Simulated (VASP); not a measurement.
Crystal: TiNi.

```
Ti Ni
1.0
     2.98807    0.00000    0.00000
     0.00000    2.98807    0.00000
     0.00000    0.00000    2.98807
Ti Ni
1 1
Direct
  0.50000 0.50000 0.50000
  0.00000 0.00000 0.00000
```

The cell comes from a database or a generator and needn't be the stable form of this composition.

```yaml
Program: VASP 6.6.1
Task: relaxation of cell and atoms
Functional: PBE
Potentials_or_basis: VASP PAW PBE potentials, release 64 (Ti_sv, Ni)
Cutoff: 600 eV
k_mesh: 14 × 14 × 14
Occupations: gaussian, width 0.1 eV
Spin: collinear spin, typed start
Starting_moments: "[0.32, 0.25] μB"
```

At the start: pressure 3.6 GPa; volume 13.34 Å³/atom.

Problem. Where does the relaxation end?

Solution. Over 3 steps the energy falls by 3.3 meV/atom and the volume is 13.64 Å³/atom (+2.2 %); space group Pm-3m (No. 221, to 0.05 Å); moment 0.00 μB per cell.

Step by step:
```tsv
step	energy change (eV)	largest force (eV/Å)	pressure (GPa)	volume (Å³)
1	0.0000	0.0000	3.64	26.68
2	-0.0005	0.0000	-3.20	27.87
3	-0.0066	0.0000	-0.01	27.27
```

Final structure:
```xyz
2
Lattice="3.0101 0.0000 0.0000 0.0000 3.0101 0.0000 0.0000 0.0000 3.0101" Properties=species:S:1:pos:R:3 pbc="T T T"
Ti    1.5051    1.5051    1.5051
Ni    0.0000    0.0000    0.0000
```

Run time: the PBE cell relaxation behind this (2 atoms in its input) took 2.5 min on one MPI rank of AMD EPYC 9R45 (Zen 5). Launch command: `mpirun -np 1 vasp_std > vasp.out`. The host was shared with other jobs.
